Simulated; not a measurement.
Write the native input for the program that does the following.

- Task: relaxation of cell and atoms
- Functional: PBE
- Potentials or basis: built-in PAW
- Cutoff: 420 eV (not typed: the program's choice for these potentials)
- k mesh: 5 × 5 × 3
- Occupations: fermi-dirac, width 0.05 eV
- Spin: no spin polarisation

Crystal: Ta2O5.

```
Ta O
1.0
     3.84141    0.00000    0.00000
     0.00000    3.86272    0.00000
    -1.81894    0.00000    6.52896
Ta O
2 5
Direct
  0.35047 0.00000 0.20869
  0.64953 0.00000 0.79131
  0.50000 0.00000 0.50000
  0.81024 0.00000 0.12938
  0.18976 0.00000 0.87062
  0.33788 0.50000 0.20167
  0.66212 0.50000 0.79833
```

The cell comes from a database or a generator and needn't be the stable form of this composition.

One way to write it, as run:

input.yaml

```yaml
crystal:
  lattice:
    - [3.8414080139, 0.0, 0.0]
    - [0.0, 3.86271575, 0.0]
    - [-1.8189421445, 0.0, 6.5289594201]
  atoms:
    - { symbol: Ta, position: [0.35046927, 0.0, 0.20868547] }
    - { symbol: Ta, position: [0.64953073, 0.0, 0.79131453] }
    - { symbol: O, position: [0.5, 0.0, 0.5] }
    - { symbol: O, position: [0.81023943, 0.0, 0.12937875] }
    - { symbol: O, position: [0.18976057, 0.0, 0.87062125] }
    - { symbol: O, position: [0.3378757, 0.5, 0.20167071] }
    - { symbol: O, position: [0.6621243, 0.5, 0.79832929] }
hamiltonian:
  xc: pbe
  pseudopotentials: { kind: paw }
kpoints:
  mp_grid: { grid: [5, 5, 3] }
scf:
  occupations: { method: fermi_dirac, width: 0.05 }
output:
  forces: true
  stress: true
  eigenvalues: true
relax:
  f_tol: 0.01
  max_steps: 40
  cell: { stress_tol: 0.05 }
```

Potentials or basis: built-in PAW.

Launch:

```sh
$ dft run input.yaml --threads 4 --pin off --max-ram 11264MiB --backend cpu --events-out ev --progress --plain --runs-dir out
```

It gave:

* Relaxed volume: 14.10 Å³/atom
* Relaxed cell: a = 3.866 Å, b = 3.886 Å, c = 6.842 Å, α = 90.00°, β = 106.17°, γ = 90.00°
* Space group after relaxing (to 0.05 Å): Cmmm (No. 65)
* Energy gained by relaxing: 3.5 meV/atom
* Ionic steps: 7
* Pressure after relaxing: 0.0 GPa
* Band gap on the k mesh: 2.33 eV, indirect (least direct gap 2.84 eV)

Caveat: odd divisions of the mesh miss points on the zone boundary, where band edges often lie, so the gap on the mesh can be too wide; the plane-wave basis is chosen anew once the cell has moved, so the energies of steps on either side of that aren't comparable; the pressure holds a Pulay correction of +0.6 GPa for the finite cutoff; spin-orbit coupling is left out, which moves the levels of the heavy elements.

Wall time 8 s on 4 threads of Arm Neoverse V2 (shared host), peak memory 0.44 GiB.
